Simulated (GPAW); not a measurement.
Write an ASE script for GPAW 26.7.0 that does the following.

```yaml
Task: phonons
Functional: PBE
Potentials_or_basis: GPAW PAW data sets (gpaw-data 1.2.1)
Cutoff: 510 eV
Basis: pw
k_mesh: 5 × 5 × 5
Occupations: fermi-dirac, width 0.05 eV
Spin: collinear spin, ferromagnetic start
Starting_moments: "[1.0, 1.0, 1.0, 4.0] μB"
Maxiter: 150
Convergence: density=1e-06 eigenstates=1e-09
Supercell: 1 × 1 × 1
Supercell_k_mesh: 5 × 5 × 5
Displacement: 0.02
Relaxed_first: ions
```

The structure of MnNi3 lies in POSCAR:

```
MnNi3
1.0
    3.5930000000      0.0000000000      0.0000000000
    0.0000000000      3.5930000000      0.0000000000
    0.0000000000      0.0000000000      3.5930000000
Ni Mn
3 1
Direct
    0.5000000000      0.5000000000      0.0000000000
    0.5000000000      0.0000000000      0.5000000000
    0.0000000000      0.5000000000      0.5000000000
    0.0000000000      0.0000000000      0.0000000000
```

The input as run:

run.py

```python
import json
import numpy as np
from ase import Atoms
from ase.constraints import FixSymmetry
from ase.io import read, write
from ase.optimize import BFGS
from phonopy import Phonopy
from phonopy.structure.atoms import PhonopyAtoms
from gpaw import GPAW, PW

atoms = read('POSCAR')
atoms.set_initial_magnetic_moments([1.0, 1.0, 1.0, 4.0])

calc = GPAW(mode=PW(510),
            xc='PBE',
            kpts={'size': (5, 5, 5), 'gamma': True},
            occupations={'name': 'fermi-dirac', 'width': 0.05},
            nbands=54,
            convergence={'density': 1e-06, 'eigenstates': 1e-09},
            maxiter=150,
            txt='gpaw.txt')
atoms.calc = calc
atoms.set_constraint(FixSymmetry(atoms))
BFGS(atoms, trajectory='relax.traj', logfile='-').run(fmax=0.005, steps=40)
atoms.set_constraint()
energy = atoms.get_potential_energy()
forces = atoms.get_forces()
stress = atoms.get_stress()
calc.write('gs.gpw')
write('result.traj', atoms)
print('Cell:', atoms.cell.cellpar().round(4))
print(atoms.get_scaled_positions().round(5))

def force_constants(scale):
    unit = PhonopyAtoms(symbols=atoms.get_chemical_symbols(), cell=atoms.cell[:] * scale**(1 / 3),
                        scaled_positions=atoms.get_scaled_positions(),
                        magnetic_moments=atoms.get_initial_magnetic_moments())
    ph = Phonopy(unit, supercell_matrix=np.diag([1, 1, 1]), primitive_matrix=np.eye(3), symprec=1e-4)
    ph.generate_displacements(distance=0.02)
    forces = []
    for i, sc in enumerate(ph.supercells_with_displacements):
        a = Atoms(sc.symbols, cell=sc.cell, scaled_positions=sc.scaled_positions, pbc=True,
                  magmoms=sc.magnetic_moments)
        c = GPAW(mode=PW(510),
                 xc='PBE',
                 kpts={'size': (5, 5, 5), 'gamma': True},
                 occupations={'name': 'fermi-dirac', 'width': 0.05},
                 nbands=54,
                 convergence={'density': 1e-06, 'eigenstates': 1e-09},
                 maxiter=150,
                 txt=f'disp-{scale:.3f}-{i:02d}.txt')
        a.calc = c
        f = a.get_forces()
        forces.append(f - f.mean(axis=0))
        print(f'displacement {i}: drift', f.mean(axis=0).round(5), flush=True)
    ph.forces = forces
    ph.produce_force_constants()
    ph.symmetrize_force_constants()
    return ph

qpoints = [[0.0, 0.0, 0.0]]
results = {}
for scale in [1.0]:
    ph = force_constants(scale)
    ph.run_qpoints(qpoints)
    nu = ph.qpoints.frequencies * 33.35641  # THz to cm^-1
    results[f'{scale:.3f}'] = nu.tolist()
    for qp, f in zip(qpoints, nu):
        print(scale, np.round(qp, 4), f.round(2))
json.dump(results, open('phonons.json', 'w'))
```

Potentials or basis: GPAW PAW data sets (gpaw-data 1.2.1), pw.

The run is started by

```sh
$ OMP_NUM_THREADS=1 python run.py
```

It gave:

```json
{
  "Pressure after relaxing": "-2.6 GPa",
  "Band gap on the k mesh": "none (metal or under the smearing width)",
  "Net moment": "5.07 μB per cell",
  "Site moments": "Ni +0.64; Mn +3.20 μB",
  "Highest phonon frequency at Γ": "276 cm⁻¹"
}
```

Caveat: the cutoff is short for stress and forces, so pressures can be off by a GPa or more; the stock nickel data set gives pressures a few GPa off other programs.

Run time: 4.5 min on 1 thread of Arm Neoverse V1 (shared host), peak memory 0.34 GiB.
